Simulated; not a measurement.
SrMg$_{3}$: what symmetry allows forces and stress to be

```
Sr Mg
1.0
     3.43785    0.00000    0.00000
    -1.71893    2.97727    0.00000
     0.00000    0.00000   11.52606
Sr Mg
1 3
Cartesian
  1.7189 0.9924 5.7630
  1.7189 0.9924 0.0000
  0.0000 0.0000 2.7790
  0.0000 0.0000 8.7471
```

These are results of an electronic-structure code, DFT PBE, scalar-relativistic, plane waves, PAW, not measurements.

Settings: cutoff 420 eV, Γ-centred mesh 15×15×4 on the computed 4-atom cell, Gaussian smearing of 0.10 eV; no spin polarisation.

This distorted cell has space group P-6m2, with 12 operations.

Task: Without a calculation: in which directions can each atom feel a force?

Result: A force must be left unchanged by every operation that keeps its atom in place, so it lies in the space that those operations leave fixed. Atoms that the group maps onto each other feel forces of one size.
| atom | site symmetry | operations at the site | equivalent to atom | allowed force (Cartesian) |
| --- | --- | --- | --- | --- |
| Sr1 | -6m2 | 12 | 1 | none |
| Mg2 | -6m2 | 12 | 2 | none |
| Mg3 | 3m. | 6 | 3 | along (0.00, 0.00, 1.00) |
| Mg4 | 3m. | 6 | 3 | along (0.00, 0.00, 1.00) |

That leaves 1 independent force component of 12. A relaxation in this cell that keeps the symmetry moves the atoms in these directions alone.

Task: And the stress tensor?

Result: It must be invariant under the point group, which leaves 2 independent components: yz, xz, xy vanish; xx = yy.

Task: Do the computed values obey this?

Result: Yes. Forces (eV/Å):
```
Sr1  0.000  0.000  0.000
Mg2  0.000  0.000  0.000
Mg3  0.000  0.000 -0.334
Mg4  0.000  0.000  0.334
```

Stress (GPa, compression positive, xx yy zz yz xz xy): 1.01 1.01 -1.76 0.00 0.00 0.00. The program imposes the same operations on density, forces and stress, so this confirms the analysis and is no independent test of the calculation.

Run time: the PBE single point behind this (4 atoms in its input) took 49 s of wall time on one thread (processor not recorded). Command: `dft run input.yaml --threads 1 --pin off --max-ram 1331MiB --backend cpu --events-out ev --progress --plain --runs-dir out`. The program was a development build.
